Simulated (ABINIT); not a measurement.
# Li2O (Fm-3m) in ABINIT: notebook, part 2 of 2

ABINIT 10.8.3 (patched build). The steps go on from the part before.

**3. Equation of state, BLYP+D2**

Contents of run.abi:

```
# Datasets: one volume each
ndtset 7
getwfk -1
scalecart1 3*0.9795861087
scalecart2 3*0.9864848297
scalecart3 3*0.9932883884
scalecart4 3*1.0000000000
scalecart5 3*1.0066227096
scalecart6 3*1.0131594038
scalecart7 3*1.0196128224

# Pseudopotentials
pp_dirpath "./"
pseudos "O.GGA_PBE-JTH.xml, Li.GGA_PBE-JTH.xml"

# Structure
acell 3*1.0
rprim
     0.0000000000     4.3971175137     4.3971175137
     4.3971175137     0.0000000000     4.3971175137
     4.3971175137     4.3971175137     0.0000000000
ntypat 2
znucl 8 3
natom 3
typat 1 2 2
xred
     0.0000000000     0.0000000000     0.0000000000
     0.2500000000     0.2500000000     0.2500000000
     0.7500000000     0.7500000000     0.7500000000

# Plane-wave basis
ecut 23.0
pawecutdg 45.0

# k points
kptopt 1
ngkpt 10 10 10
nshiftk 1
shiftk 0.0 0.0 0.0

# Exchange and correlation
ixc -106131
vdw_xc 5

# Bands and occupations
nband 10
occopt 3
tsmear 0.00183747

# SCF cycle
nstep 100
tolvrs 1.0e-9

# Output
iomode 3
prtwf 1
prtden 0
prteig 0
prtebands 0
```

Potentials or basis: JTH PAW PBE v2.0.

Started as:

```
$ abinit run.abi > log 2>&1
```

run.abo:

```text
.Version 10.8.3 of ABINIT
 DATASET    1 : space group Fm -3 m (#225); Bravais cF (face-center cubic)
================================================================================
 Values of the parameters that define the memory need for DATASET  1.
     intxc =       0    ionmov =       0      iscf =      17    lmnmax =       9
     lnmax =       5     mgfft =      30  mpssoang =       2    mqgrid =    3001
     natom =       3  nloc_mem =       2    nspden =       1   nspinor =       1
    nsppol =       1      nsym =      48    n1xccc =       1    ntypat =       2
    occopt =       3   xclevel =       2
       mpw =         869          nfft =       27000          nkpt =          47
 PAW method is used; the additional fine FFT grid is defined by:
   mgfftf=        40    nfftf =     64000
================================================================================
================================================================================
[... 71 lines left out ...]
 DATASET    7 : space group Fm -3 m (#225); Bravais cF (face-center cubic)
================================================================================
 Values of the parameters that define the memory need for DATASET  7.
     intxc =       0    ionmov =       0      iscf =      17    lmnmax =       9
     lnmax =       5     mgfft =      30  mpssoang =       2    mqgrid =    3001
     natom =       3  nloc_mem =       2    nspden =       1   nspinor =       1
    nsppol =       1      nsym =      48    n1xccc =       1    ntypat =       2
    occopt =       3   xclevel =       2
       mpw =         962          nfft =       27000          nkpt =          47
 PAW method is used; the additional fine FFT grid is defined by:
   mgfftf=        40    nfftf =     64000
================================================================================
================================================================================

--------------------------------------------------------------------------------
------------- Echo of variables that govern the present computation ------------
--------------------------------------------------------------------------------
 -outvars: echo values of preprocessed input variables --------
            acell      1.0000000000E+00  1.0000000000E+00  1.0000000000E+00 Bohr
              amu      1.59994000E+01  6.94100000E+00
             ecut      2.30000000E+01 Hartree
           getwfk          -1
              ixc     -106131
           jdtset        1    2    3    4    5    6    7
         kptrlatt       10    0    0      0   10    0      0    0   10
          kptrlen1     6.09152019E+01
          kptrlen2     6.13441963E+01
          kptrlen3     6.17672731E+01
          kptrlen4     6.21846322E+01
          kptrlen5     6.25964630E+01
          kptrlen6     6.30029449E+01
          kptrlen7     6.34042484E+01
            natom           3
            nband          10
           ndtset           7
            ngfft          30      30      30
          ngfftdg          40      40      40
             nkpt          47
            nstep         100
             nsym          48
           ntypat           2
           occopt           3
        pawecutdg      4.50000000E+01 Hartree
         pawxcdev           0
           prtden           0
        prtebands           0
           prteig           0
            rprim1     0.0000000000E+00  4.3073552347E+00  4.3073552347E+00
                       4.3073552347E+00  0.0000000000E+00  4.3073552347E+00
                       4.3073552347E+00  4.3073552347E+00  0.0000000000E+00
            rprim2     0.0000000000E+00  4.3376897217E+00  4.3376897217E+00
                       4.3376897217E+00  0.0000000000E+00  4.3376897217E+00
[... 52 lines left out ...]
            xcart4     0.0000000000E+00  0.0000000000E+00  0.0000000000E+00
                       2.1985587568E+00  2.1985587568E+00  2.1985587568E+00
                       6.5956762705E+00  6.5956762705E+00  6.5956762705E+00
            xcart5     0.0000000000E+00  0.0000000000E+00  0.0000000000E+00
                       2.2131191730E+00  2.2131191730E+00  2.2131191730E+00
                       6.6393575191E+00  6.6393575191E+00  6.6393575191E+00
            xcart6     0.0000000000E+00  0.0000000000E+00  0.0000000000E+00
                       2.2274904793E+00  2.2274904793E+00  2.2274904793E+00
                       6.6824714379E+00  6.6824714379E+00  6.6824714379E+00
            xcart7     0.0000000000E+00  0.0000000000E+00  0.0000000000E+00
                       2.2416786993E+00  2.2416786993E+00  2.2416786993E+00
                       6.7250360979E+00  6.7250360979E+00  6.7250360979E+00
             xred      0.0000000000E+00  0.0000000000E+00  0.0000000000E+00
                       2.5000000000E-01  2.5000000000E-01  2.5000000000E-01
                       7.5000000000E-01  7.5000000000E-01  7.5000000000E-01
            znucl        8.00000    3.00000

================================================================================

 chkinp: Checking input parameters for consistency, jdtset=   1.

 chkinp: Checking input parameters for consistency, jdtset=   2.
[... 42 lines left out ...]
 getcut: wavevector=  0.0000  0.0000  0.0000  ngfft=  40  40  40
         ecut(hartree)=     45.000   => boxcut(ratio)=   2.17452

--- Pseudopotential description ------------------------------------------------
- pspini: atom type   1  psp file is ./O.GGA_PBE-JTH.xml
 Pseudopotential format is: paw10
 basis_size (lnmax)=  4 (lmn_size=  8), orbitals=   0   0   1   1
 Spheres core radius: rc_sph= 1.41465230
 Shapefunction is SIN type: shapef(r)=[sin(pi*r/rshp)/(pi*r/rshp)]**2
 Radius for shape functions =  1.20231231
 Compensation charge density is not taken into account in XC energy/potential

- pspini: atom type   2  psp file is ./Li.GGA_PBE-JTH.xml
 Pseudopotential format is: paw10
 basis_size (lnmax)=  5 (lmn_size=  9), orbitals=   0   0   0   1   1
 Spheres core radius: rc_sph= 1.60264751
 Shapefunction is BESSEL type: shapef(r,l)=aa(1,l)*jl(q(1,l)*r)+aa(2,l)*jl(q(2,l)*r)
 Radius for shape functions =  1.30023672
 Compensation charge density is not taken into account in XC energy/potential

   1.92457742E+02                                ecore*ucvol(ha*bohr**3)
--------------------------------------------------------------------------------

================================================================================

--- !BeginCycle
iteration_state: {dtset: 1, }
solver: {iscf: 17, nstep: 100, nline: 4, wfoptalg: 10, }
tolerances: {tolvrs: 1.00E-09, }
...
[... 1309 lines left out ...]
-Cartesian components of stress tensor (GPa)         [Pressure= -1.2162E+01 GPa]
- sigma(1 1)=  1.21622468E+01  sigma(3 2)=  0.00000000E+00
- sigma(2 2)=  1.21622468E+01  sigma(3 1)=  0.00000000E+00
- sigma(3 3)=  1.21622468E+01  sigma(2 1)=  0.00000000E+00

== END DATASET(S) ==============================================================
================================================================================

 -outvars: echo values of variables after computation  --------
            acell      1.0000000000E+00  1.0000000000E+00  1.0000000000E+00 Bohr
           etotal1    -3.1428376937E+01
           etotal2    -3.1427402175E+01
           etotal3    -3.1426351650E+01
           etotal4    -3.1425227265E+01
           etotal5    -3.1424040260E+01
           etotal6    -3.1422785261E+01
           etotal7    -3.1421481246E+01
            fcart1     8.1396780079E-32 -8.1396780079E-32 -4.0698390040E-31
                      -4.0698390040E-32  2.8488873028E-31  2.0349195020E-31
                      -4.0698390040E-32 -2.0349195020E-31  2.0349195020E-31
            fcart2    -0.0000000000E+00 -0.0000000000E+00 -0.0000000000E+00
                      -0.0000000000E+00 -0.0000000000E+00 -0.0000000000E+00
                      -0.0000000000E+00 -0.0000000000E+00 -0.0000000000E+00
            fcart3    -0.0000000000E+00 -0.0000000000E+00 -0.0000000000E+00
                      -0.0000000000E+00 -0.0000000000E+00 -0.0000000000E+00
                      -0.0000000000E+00 -0.0000000000E+00 -0.0000000000E+00
            fcart4    -0.0000000000E+00 -0.0000000000E+00 -0.0000000000E+00
[... 52 lines left out ...]
           xangst3     0.0000000000E+00  0.0000000000E+00  0.0000000000E+00
                       1.1556187187E+00  1.1556187187E+00  1.1556187187E+00
                       3.4668561562E+00  3.4668561562E+00  3.4668561562E+00
           xangst4     0.0000000000E+00  0.0000000000E+00  0.0000000000E+00
                       1.1634271902E+00  1.1634271902E+00  1.1634271902E+00
                       3.4902815705E+00  3.4902815705E+00  3.4902815705E+00
           xangst5     0.0000000000E+00  0.0000000000E+00  0.0000000000E+00
                       1.1711322306E+00  1.1711322306E+00  1.1711322306E+00
                       3.5133966918E+00  3.5133966918E+00  3.5133966918E+00
           xangst6     0.0000000000E+00  0.0000000000E+00  0.0000000000E+00
                       1.1787371984E+00  1.1787371984E+00  1.1787371984E+00
                       3.5362115951E+00  3.5362115951E+00  3.5362115951E+00
           xangst7     0.0000000000E+00  0.0000000000E+00  0.0000000000E+00
                       1.1862452810E+00  1.1862452810E+00  1.1862452810E+00
                       3.5587358431E+00  3.5587358431E+00  3.5587358431E+00
             xred      0.0000000000E+00  0.0000000000E+00  0.0000000000E+00
                       2.5000000000E-01  2.5000000000E-01  2.5000000000E-01
                       7.5000000000E-01  7.5000000000E-01  7.5000000000E-01
 Calculation completed.
```

What came out:

```
Equilibrium volume : outside the volumes run
```

Energy against volume, from the lowest point:
| volume (Å³/atom) | energy (meV/atom) |
| --- | --- |
| 7.895 | 0.00 |
| 8.063 | 8.84 |
| 8.231 | 18.37 |
| 8.399 | 28.57 |
| 8.567 | 39.34 |
| 8.735 | 50.72 |
| 8.903 | 62.55 |

Caveat: the PAW data sets were made with another functional, which shifts forces and pressure a little.

**4. Band structure, BLYP**

Contents of run.abi:

```
# Datasets: ground state, then fixed potential
ndtset 2

# Pseudopotentials
pp_dirpath "./"
pseudos "O.GGA_PBE-JTH.xml, Li.GGA_PBE-JTH.xml"

# Structure
acell 6.2184632232 6.2184632232 6.2184632232
rprim
     0.0000000000     0.7071067812     0.7071067812
     0.7071067812     0.0000000000     0.7071067812
     0.7071067812     0.7071067812     0.0000000000
ntypat 2
znucl 8 3
natom 3
typat 1 2 2
xred
     0.0000000000     0.0000000000     0.0000000000
     0.2500000000     0.2500000000     0.2500000000
     0.7500000000     0.7500000000     0.7500000000

# Plane-wave basis
ecut 23.0
pawecutdg 45.0

# Exchange and correlation
ixc -106131

# Bands and occupations
occopt 3
tsmear 0.00183747

# SCF cycle
nstep 100

# Output
iomode 3
prtwf 0
prteig 0
prtebands 0
prtden1 1
prtvha1 1
prtvclmb1 1
prtpot1 1

# Dataset 1
kptopt1 1
ngkpt1 10 10 10
nshiftk1 1
shiftk1 0.0 0.0 0.0
nband1 10
tolvrs1 1.0e-9

# Dataset 2: bands along G-X-W-K-G-L-U-W-L-K
iscf2 -2
getden2 1
nband2 16
nbdbuf2 4
tolwfr2 1.0e-11
kptopt2 -9
ndivsm2 6
prteig2 1
prtvol2 -3
kptbounds2
     0.0000000000     0.0000000000     0.0000000000
     0.5000000000     0.0000000000     0.5000000000
     0.5000000000     0.2500000000     0.7500000000
     0.3750000000     0.3750000000     0.7500000000
     0.0000000000     0.0000000000     0.0000000000
     0.5000000000     0.5000000000     0.5000000000
     0.6250000000     0.2500000000     0.6250000000
     0.5000000000     0.2500000000     0.7500000000
     0.5000000000     0.5000000000     0.5000000000
     0.3750000000     0.3750000000     0.7500000000
```

Started as:

```
$ abinit run.abi > log 2>&1
```

It converged, with:

| Property | Result |
| --- | --- |
| Free energy | -853.5638 eV |
| Pressure | -0.7 GPa |
| Band gap on the k mesh | 5.25 eV, indirect (least direct gap 5.41 eV) |
| Band gap along the path | 5.25 eV, indirect (least direct gap 5.41 eV) |
| Valence electrons inside the program's atomic spheres | O 4.54; Li 2.13 |

Levels at the corners of the path, in eV from the valence-band top:
```
point  band 3  band 4  band 5  band 6  band 7  band 8  band 9  band 10
    Γ  -15.34    0.00    0.00    0.00    5.41   11.79   11.79    11.79
    X  -15.08   -1.57   -1.34   -1.34    5.25   13.39   13.39    14.54
    W  -15.07   -1.74   -1.45   -1.45    7.42   10.31   13.94    13.94
    K  -15.07   -1.93   -1.48   -1.06    6.78   11.48   13.19    14.16
    Γ  -15.34    0.00    0.00    0.00    5.41   11.79   11.79    11.79
    L  -15.12   -2.66   -0.44   -0.44    9.39    9.67   12.02    12.02
    U  -15.07   -1.93   -1.48   -1.06    6.78   11.48   13.19    14.16
    W  -15.07   -1.74   -1.45   -1.45    7.42   10.31   13.94    13.94
    L  -15.12   -2.66   -0.44   -0.44    9.39    9.67   12.02    12.02
    K  -15.07   -1.93   -1.48   -1.06    6.78   11.48   13.19    14.16
```

Caveat: the PAW data sets were made with another functional, which shifts forces and pressure a little.

**5. Band structure, LDA**

Edit run.abi of step 4 so:

```diff
@@ -1,10 +1,7 @@
-# Datasets: ground state, then fixed potential
 ndtset 2
 
-# Pseudopotentials
 pp_dirpath "./"
-pseudos "O.GGA_PBE-JTH.xml, Li.GGA_PBE-JTH.xml"
+pseudos "O.upf, Li.upf"
 
-# Structure
-acell 6.2184632232 6.2184632232 6.2184632232
+acell 3.2906690246 3.2906690246 3.2906690246 Angstrom
 rprim
@@ -22,17 +19,11 @@
 
-# Plane-wave basis
-ecut 23.0
-pawecutdg 45.0
+ecut 42.0
 
-# Exchange and correlation
-ixc -106131
+ixc 7
 
-# Bands and occupations
 occopt 3
-tsmear 0.00183747
+tsmear 0.05 eV
 
-# SCF cycle
 nstep 100
 
-# Output
 iomode 3
@@ -45,4 +36,4 @@
 prtpot1 1
+prtelf1 1
 
-# Dataset 1
 kptopt1 1
@@ -52,5 +43,4 @@
 nband1 10
-tolvrs1 1.0e-9
+tolvrs1 1.0e-10
 
-# Dataset 2: bands along G-X-W-K-G-L-U-W-L-K
 iscf2 -2
```

Potentials or basis: PseudoDojo NC SR LDA v0.4.1 standard.

Started as:

```
$ abinit run.abi > log 2>&1
```

run.abo:

```text
.Version 10.8.3 of ABINIT
 DATASET    1 : space group Fm -3 m (#225); Bravais cF (face-center cubic)
================================================================================
 Values of the parameters that define the memory need for DATASET  1.
     intxc =       0    ionmov =       0      iscf =       7    lmnmax =       5
     lnmax =       5     mgfft =      40  mpssoang =       3    mqgrid =    3001
     natom =       3  nloc_mem =       1    nspden =       1   nspinor =       1
    nsppol =       1      nsym =      48    n1xccc =    2501    ntypat =       2
    occopt =       3   xclevel =       1
       mpw =        2227          nfft =       64000          nkpt =          47
================================================================================
================================================================================

 DATASET    2 : space group Fm -3 m (#225); Bravais cF (face-center cubic)
================================================================================
 Values of the parameters that define the memory need for DATASET  2.
     intxc =       0    ionmov =       0      iscf =      -2    lmnmax =       5
     lnmax =       5     mgfft =      40  mpssoang =       3    mqgrid =    3001
     natom =       3  nloc_mem =       1    nspden =       1   nspinor =       1
    nsppol =       1      nsym =      48    n1xccc =    2501    ntypat =       2
    occopt =       3   xclevel =       1
       mpw =        2228          nfft =       64000          nkpt =         103
================================================================================
[... 1270 lines left out ...]
  -1.51713   -1.51622   -0.52648   -0.06467   -0.03313   -0.01878    0.26926    0.40877
   0.48407    0.51675    0.62791    0.68136    0.82795    0.89929    0.94382    0.97913
 kpt# 102, nband= 16, wtk=  1.00000, kpt=  0.3875  0.3875  0.7250 (reduced coord)
  -1.51729   -1.51602   -0.52632   -0.06076   -0.03677   -0.02148    0.25875    0.41836
   0.48708    0.52223    0.62314    0.69546    0.82005    0.89392    0.94929    0.98581
 kpt# 103, nband= 16, wtk=  1.00000, kpt=  0.3750  0.3750  0.7500 (reduced coord)
  -1.51749   -1.51580   -0.52625   -0.05753   -0.03860   -0.02374    0.24927    0.42792
   0.48865    0.52589    0.61711    0.71187    0.81062    0.88799    0.95592    0.99144

== END DATASET(S) ==============================================================
================================================================================

 -outvars: echo values of variables after computation  --------
            acell      6.2184632275E+00  6.2184632275E+00  6.2184632275E+00 Bohr
           etotal1    -3.0874413490E+01
            fcart1    -0.0000000000E+00 -0.0000000000E+00 -0.0000000000E+00
                      -0.0000000000E+00 -0.0000000000E+00 -0.0000000000E+00
                      -0.0000000000E+00 -0.0000000000E+00 -0.0000000000E+00
            rprim      0.0000000000E+00  7.0710678120E-01  7.0710678120E-01
                       7.0710678120E-01  0.0000000000E+00  7.0710678120E-01
                       7.0710678120E-01  7.0710678120E-01  0.0000000000E+00
           strten1     2.7832493432E-04  2.7832493432E-04  2.7832493432E-04
                       0.0000000000E+00  0.0000000000E+00  0.0000000000E+00
           xangst      0.0000000000E+00  0.0000000000E+00  0.0000000000E+00
                       1.1634271910E+00  1.1634271910E+00  1.1634271910E+00
                       3.4902815730E+00  3.4902815730E+00  3.4902815730E+00
             xred      0.0000000000E+00  0.0000000000E+00  0.0000000000E+00
                       2.5000000000E-01  2.5000000000E-01  2.5000000000E-01
                       7.5000000000E-01  7.5000000000E-01  7.5000000000E-01
 Calculation completed.
```

What came out:

- Free energy: -840.1356 eV
- Pressure: -8.2 GPa
- Band gap on the k mesh: 4.79 eV, indirect (least direct gap 5.10 eV)
- Band gap along the path: 4.79 eV, indirect (least direct gap 5.10 eV)
- Valence electrons inside the program's atomic spheres: O 6.16; Li 2.43

Levels at the corners of the path, in eV from the valence-band top:
```tsv
point	band 4	band 5	band 6	band 7	band 8	band 9
Γ	0.00	0.00	0.00	5.10	11.50	11.50
X	-1.57	-1.38	-1.38	4.79	13.06	13.06
W	-1.82	-1.47	-1.47	6.96	10.05	13.65
K	-2.01	-1.49	-1.09	6.34	11.20	12.86
Γ	0.00	0.00	0.00	5.10	11.50	11.50
L	-2.74	-0.45	-0.45	8.94	9.48	11.69
U	-2.01	-1.49	-1.09	6.34	11.20	12.86
W	-1.82	-1.47	-1.47	6.96	10.05	13.65
L	-2.74	-0.45	-0.45	8.94	9.48	11.69
K	-2.01	-1.49	-1.09	6.34	11.20	12.86
```

Expect the measured gap to be larger: semilocal functionals such as LDA lack the derivative discontinuity.

**6. The runs side by side**

```tsv
task	level	potentials or basis	cutoff (eV)	fine-grid cutoff	gap on the mesh (eV)	pressure (GPa)
equation of state	PBE	JTH PAW PBE v2.0	517	1034.03 eV	-	-
equation of state	BLYP+D2	JTH PAW PBE v2.0	626	1224.51 eV	-	-
band structure	BLYP	JTH PAW PBE v2.0	626	1224.51 eV	5.25	-0.7
band structure	LDA	PseudoDojo NC SR LDA v0.4.1 standard	1143	-	4.79	-8.2
```

Alike in all rows: no spin polarisation; cell as given; k mesh 10 × 10 × 10; smearing fermi-dirac 0.05 eV.

Caveats: the PAW data sets were made with another functional, which shifts forces and pressure a little (some runs); pressures at fixed basis lie under the slope of the energies (some runs).

Absolute energies hang on the potentials; compare differences alone.
